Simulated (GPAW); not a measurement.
SiO2:

```
Si O
1.0
     4.23317    0.00000    0.00000
     0.00000    4.23317    0.00000
     0.00000    0.00000    2.69349
Si O
2 4
Direct
  0.00000 0.00000 0.00000
  0.50000 0.50000 0.50000
  0.80684 0.19316 0.50000
  0.30684 0.30684 0.00000
  0.19316 0.80684 0.50000
  0.69316 0.69316 0.00000
```

The cell comes from a database or a generator and needn't be the stable form of this composition.

Base run:

```yaml
Program: GPAW 26.7.0
Functional: PBEsol
Potentials_or_basis: PAW data sets generated in the run's folder for this functional
Cutoff: 800 eV
Basis: pw
k_mesh: 5 × 5 × 8
Occupations: fermi-dirac, width 0.05 eV
Spin: no spin polarisation
```

Its results: band gap on the k mesh 5.02 eV, direct; pressure -2.8 GPa; largest force 0.060 eV/Å.

Problem. The run is repeated on the same cell with these changes: functional from PBEsol to LDA; potentials or basis from PAW data sets generated in the run's folder for this functional to the program's PAW data sets (release 1.2.1) made for this functional. What comes out?

Solution. Band gap on the k mesh 5.04 eV, direct; pressure -10.0 GPa; largest force 0.037 eV/Å.

Not every run made on this cell is shown here.

Wall-clock times with 6 atoms in the input: LDA band structure, 1.9 min on one thread of Intel Xeon Platinum 8488C (Sapphire Rapids); PBEsol band structure, 2.1 min on one thread of Arm Neoverse V1. The times give a sense of scale, and aren't a controlled comparison. The hosts were shared with other jobs.
